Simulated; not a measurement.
Input and command of a calculation (plane waves; scalar-relativistic PAW potentials unless the input names others):

```yaml
crystal:
  lattice:
    - [2.7864055425, 0.0, 0.0]
    - [-1.3932027712, 2.4130979851, 0.0]
    - [0.0, 0.0, 4.1217521345]
  atoms:
    - { symbol: Rh, position: [0.6666666658, 0.3333333342, 0.75] }
    - { symbol: Rh, position: [0.3333333342, 0.6666666658, 0.25] }
basis:
  ecutwfc: 420
kpoints:
  mp_grid: { grid: [1, 1, 1] }
hamiltonian:
  xc: pbe
scf:
  occupations: { method: gaussian, width: 0.1 }
  max_iter: 100
output:
  forces: true
  eigenvalues: true
  stress: true
```

```bash
dft run input.yaml --threads 1 --pin off --max-ram 1331MiB --backend cpu --events-out ev --progress --plain --runs-dir out
```

Abridged log:
```
Basis set: ecut = 420 eV, 553 PW (Γ), exchange–correlation on 40×40×60 points (8 copies of the dense FFT grid, shifted against one another)
Bands: 21, of which v1, the nominal top of the filled ones, is band 17 counted from 1 (16 counted from 0)
Symmetry: 24 space group operations
k-points: 1
SCF iter   1: F=—  HF=-12811.321519 eV  |F-HF|=—  |Δ(HF+E_count)|=         —  Δρ=1.56e-1  dr2=2.79e0  ethr=1.77e-3  ⟨swp⟩=7.0  Hψ=90  notcnv=0
SCF iter   2: F=—  HF=-12810.450899 eV  |F-HF|=—  |Δ(HF+E_count)|=   8.71e-1  Δρ=6.51e-2  dr2=4.29e-1  ethr=1.77e-3  ⟨swp⟩=2.0  Hψ=48  notcnv=0
SCF iter   3: F=—  HF=-12810.348940 eV  |F-HF|=—  |Δ(HF+E_count)|=   1.02e-1  Δρ=1.11e-2  dr2=1.72e-2  ethr=1.26e-3  ⟨swp⟩=2.0  Hψ=34  notcnv=0
SCF iter   4: F=—  HF=-12810.344434 eV  |F-HF|=—  |Δ(HF+E_count)|=   4.51e-3  Δρ=3.19e-3  dr2=6.80e-4  ethr=5.06e-5  ⟨swp⟩=2.0  Hψ=45  notcnv=0
SCF iter   5: F=—  HF=-12810.344711 eV  |F-HF|=—  |Δ(HF+E_count)|=   2.77e-4  Δρ=2.37e-4  dr2=5.16e-6  ethr=2.00e-6  ⟨swp⟩=3.0  Hψ=40  notcnv=0
SCF iter   6: F=—  HF=-12810.344698 eV  |F-HF|=—  |Δ(HF+E_count)|=   1.34e-5  Δρ=2.63e-5  dr2=5.53e-8  ethr=2.94e-10  ⟨swp⟩=4.0  Hψ=97  notcnv=0
SCF iter   7: F=-12810.344698 eV  HF=-12810.344698 eV  |F-HF|=2.73e-10  |Δ(HF+E_count)|=   7.26e-8  Δρ=1.60e-6  dr2=2.02e-10  ethr=1.63e-10  ⟨swp⟩=2.0  Hψ=68  notcnv=0
SCF 1 converged in 7 iterations: F = -12810.344698 eV  dr2 = 2.02e-10
SCF converged after 7 iterations
Free energy (F): -12810.344698 eV
Harris-Foulkes:  -12810.344698 eV  (|F-HF|=2.73e-10)
Internal energy: -12810.344698 eV  (E = F + TS)
E sigma→0 (E₀):  -12810.344698 eV
Fermi energy:    21.673779 eV
--- Forces (eV/Å), atoms counted from 1 ---
  atom   1  Rh     0.00000000     0.00000000     0.00000000
  atom   2  Rh     0.00000000     0.00000000     0.00000000
--- Stress (GPa, compression-positive) ---
       35.002609       0.000000       0.000000
        0.000000      35.002609       0.000000
        0.000000       0.000000     -73.010667
  P = ⅓ Tr σ = -1.0018 GPa (-10.018 kbar)
```

Q: What is wrong with this input?

A: The fault is one k-point for a small cell (kpoints.mp_grid.grid: [21, 21, 12] → [1, 1, 1], the first being the value of the sound run). Setting it back cures it. The run converged all the same, with an energy at zero smearing 2.4 eV/atom below the reference's, pressure -1.00 GPa, largest force 0.000 eV/Å, gap on the mesh 1.62 eV, so convergence alone doesn't show that an input is right. A reference run on usual settings, whose relaxation ended at this geometry, converged, and the end of its own relaxation has pressure 7.24 GPa, largest force 0.000 eV/Å, no gap on the mesh (its cell was held, or driven to that pressure on purpose).

Time: 0.53 s on 1 thread of Arm Neoverse N1, on a shared host, peak memory 0.24 GiB.